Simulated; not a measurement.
**Hf on a Si site in Si**

All numbers below come from DFT PBE, scalar-relativistic, plane waves, PAW. (420 eV cutoff, 3×3×3 k-mesh, Gaussian smearing of 0.01 eV, collinear spin in charge +1, -1 alone)

Host crystal, relaxed:

```
Si
1.0
     0.00000    2.73505    2.73505
     2.73505    0.00000    2.73505
     2.73505    2.73505    0.00000
Si
2
Direct
  0.25000 0.25000 0.25000
  0.00000 0.00000 0.00000
```

Supercell of 32 atoms, rows in host cell vectors: -1 3 -1; 3 -1 -1; -1 -1 -1. Atoms relax at the host's cell, keeping the symmetry that the supercell leaves at the site. The cell is small, so energies carry finite-size errors of tenths of an eV. The host's Kohn–Sham gap is 0.61 eV. Atoms are taken from and returned to the elements' standard states. Charged cells are corrected for image charges with the computed static dielectric tensor (mean 13.0) and aligned with the host's potential at far atoms (alignment terms reach 0.60 eV; the program doubts the alignment in some charges, where it is up to 0.60 eV). No band-filling term is added, and the Fermi level counts from the host's valence band top.

Spin-orbit coupling is left out, which matters for the bands and energies of heavy elements. Starting moments were lost in some runs.

Defect: Hf on a Si site at (0.250, 0.250, 0.250) of the host cell.

**Question.** What is the formation energy of the neutral defect?

**Answer.** 2.48 eV.

**Question.** Does the neutral defect carry a moment, and how do its surroundings relax?

**Answer.** The neutral run had no spin polarisation, so a moment wasn't tested. The nearest neighbours before are 4 Si at 2.37 Å; after relaxation the atoms near the site are 4 Si at 2.59 Å; the largest move is 0.22 Å.

**Question.** Charges +1, 0, -1 were computed. Which is stable where in the gap?

**Answer.** Among the charges computed the stable one is 0 at the valence band top and stays so across the gap. In charge +1, -1 the extra carrier would gain by moving to a band edge of the host, so it isn't bound in the gap. In charge +1, -1 the cell has partly filled bands: a level of the defect may be part filled, the carrier may sit in the host's bands, or levels may cross between the k points, so transitions that involve it are doubtful. Without the alignment that the program doubts, the level (+1/0) would lie at 0.12 eV, inside the gap, so these runs don't decide whether the defect changes charge there. Levels between neighbouring charges: (+1/0) -0.37 eV, (0/-1) 0.73 eV.

Cost: 4 runs of about 11 core-minutes in all, on AMD EPYC 7B13 (Zen 3) (shared hosts).